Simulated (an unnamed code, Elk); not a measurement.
## Convergence of BeS

```xyz
2
Lattice="0.0000 2.4250 2.4250 2.4250 0.0000 2.4250 2.4250 2.4250 0.0000" Properties=species:S:1:pos:R:3 pbc="T T T"
Be    0.0000    0.0000    0.0000
S     3.6375    3.6375    3.6375
```

Atoms are numbered in the order listed.

The cell is COD entry 9008836, as deposited and not checked against the literature; nothing was relaxed. It is an old determination, and later ones may differ.

Sphere radii of the base run: Be 1.63, S 2.00 bohr.

Level of theory: DFT, PBE, all-electron APW+lo, Dirac cores, scalar-relativistic bands (Elk 11.2.3 with local patches).

Sampling and basis: a Γ-centred 9×9×9 k mesh, Fermi–Dirac smearing of 0.0272 eV, R·Kmax = 8 on the mean sphere radius, lmax = 10, no spin polarisation; Elk's stock basis has no local orbital for empty d or f shells, so empty levels can lie too high; the unnamed code's LAPW agrees with Elk's plain run of this crystal within 0.15 eV in the gap (where the two part, Elk's levels and gaps are left out). One setting is then changed at a time.

| lmaxo | free energy less the base's (meV/atom) | gap on the mesh (eV) | Be1 1s below the valence-band top (eV) | charge in the sphere of Be1 (e) | loops | basis size at Γ |
| --- | --- | --- | --- | --- | --- | --- |
| 7 (base) | 0.0 | 3.218 | 99.05 | 2.599 | 16 | 295 |
| 3 | 3.5 | 3.205 | 99.07 | 2.597 | 16 | 295 |
| 4 | 1.2 | 3.215 | 99.05 | 2.599 | 16 | 295 |
| 5 | 0.2 | 3.216 | 99.04 | 2.599 | 16 | 295 |
| 9 | 0.0 | 3.218 | 99.05 | 2.599 | 16 | 295 |

Wall-clock with 2 atoms in the input: unnamed code, 6 s, on one thread of Intel Xeon 6975P-C (Granite Rapids) or Intel Xeon Platinum 8375C (Ice Lake), where recorded. Time covers all that its run computed. Some hosts were shared, and the unnamed code was a development build.
